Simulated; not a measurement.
# Run times of several calculations on ZrO₂

Cell: 12 atoms, space group P2_1/c, a = 5.213 Å, b = 4.967 Å, c = 5.318 Å, α = 90.00°, β = 100.16°, γ = 90.00°.

All runs are DFT with the program on 1 thread of Intel Xeon Platinum 8259CL CPU @ 2.50GHz (Skylake/Cascade Lake) (x86_64; 8 cores open to the job, memory cap 3.0 GiB, no GPU), a shared host.

**Question.** Rank the runs by wall time, shortest first.
A. relaxation of the ions, PBE, gradients read without the response of the cores, 420 eV, 5×5×5 k-points, smearing 0.02 eV
B. single point at relaxed positions, r2SCAN, gradients read without the response of the cores, 500 eV, 5×5×5 k-points, smearing 0.02 eV
C. single point, PBE, gradients read without the response of the cores, 420 eV, 5×5×5 k-points, smearing 0.02 eV

**Answer.** C (23 s, 0.58 GiB), B (53 s, 0.87 GiB), A (1.7 min, 0.63 GiB).
